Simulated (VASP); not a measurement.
A run of VASP 6.6.1 is set up as follows.

File INCAR:

```
SYSTEM = ZnO
PREC = Accurate ; ENCUT = 520
EDIFF = 1E-6 ; ISMEAR = 0
SIGMA = 0.05 ; LREAL = .False.
LASPH = .True. ; NELM = 100
ALGO = Fast ; ISIF = 2
LWAVE = .False. ; LCHARG = .False.
GGA = PE ; NBANDS = 26
```

The input KPOINTS:

```
Automatic mesh
0
Gamma
  9 9 6
  0 0 0
```

Contents of POSCAR:

```
ZnO
1.0
    3.2797238684      0.0000000000      0.0000000000
   -1.6398619342      2.8403241874      0.0000000000
    0.0000000000      0.0000000000      5.2937796598
Zn O
2 2
Direct
    0.2552779816      0.6666666667      0.0018218637
    0.7447220184      0.3333333333      0.5011413261
    0.3960938871      0.6666666667      0.3743846738
    0.6039061129      0.3333333333      0.8868521364
```

Potentials or basis: VASP PAW PBE potentials, release 64 (Zn, O).

Command:

```bash
$ cat potpaw_PBE.64/Zn/POTCAR potpaw_PBE.64/O/POTCAR > POTCAR
$ mpirun -np 1 vasp_std > vasp.out
```

Problem. What does it give for the band gap on the k mesh?

Solution. 0.69 eV, direct.

Problem. Predict the pressure.

Solution. -0.4 GPa.

Forces in eV/Å, atoms in the order of the input:
```
Zn   0.523  0.082  0.124
Zn  -0.559 -0.082  0.231
O   -0.087  0.082  0.265
O    0.123 -0.082 -0.619
```

The PBE single point behind this (4 atoms in its input) took 2.7 min (wall time) on one MPI rank of Intel Xeon Platinum 8259CL (Skylake/Cascade Lake). The host was shared with other jobs.
